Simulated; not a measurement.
## Zr: one input, then a changed one

The geometry is COD entry 9008559, unchecked; take it as a test cell. The listed cell was then made from it by scaling, straining or moving an atom.

First run: DFT, PBE, all-electron LAPW, scalar-relativistic.

Command: `dft run input.yaml --threads 1 --pin off --max-ram 2048MiB --backend cpu --events-out ev --progress --plain --runs-dir out` The run took 11 s on 1 thread of Intel(R) Xeon(R) 6975P-C (Granite Rapids), with other jobs on the host, peak memory 0.33 GiB.

```yaml
crystal:
  lattice:
    - [-1.7730508568, 1.7730508568, 1.7730508568]
    - [1.7730508568, -1.7730508568, 1.7730508568]
    - [1.7730508568, 1.7730508568, -1.7730508568]
  atoms:
    - { symbol: Zr, position: [0.0, 0.0, 0.0] }
kpoints:
  mp_grid: { grid: [13, 13, 13] }
scf:
  occupations: { method: fermi_dirac, width: 0.05 }
hamiltonian:
  xc: pbe
  pseudopotentials: { kind: all_electron, lapw: { basis_error: 0.001 } }
output:
  forces: true
  stress: true
relax:
  f_tol: 0.005
  max_steps: 80
  cell: {}
```

Result: converged; relaxed volume 22.813 Å³/atom; 21 SCF iterations in all.

The input is then changed:

```diff
@@ -5,9 +5,9 @@
     - [1.7730508568, 1.7730508568, -1.7730508568]
   atoms:
-    - { symbol: Zr, position: [0.0, 0.0, 0.0] }
+    - { symbol: Zr, position: [0.0, 0.0, 0.0], spin: 1.0 }
 kpoints:
   mp_grid: { grid: [13, 13, 13] }
 scf:
-  occupations: { method: fermi_dirac, width: 0.05 }
+  occupations: { method: cold, width: 0.3 }
 hamiltonian:
   xc: pbe
@@ -20,3 +20,6 @@
   max_steps: 80
   cell: {}
+  max_displacement: 0.1
+magnetization:
+  spin_polarized: true
```

**Question.** Predict the outcome of the changed run.

**Answer.** It converged; relaxed volume 22.799 Å³/atom; moment 0.00 μB; 25 SCF iterations in all.
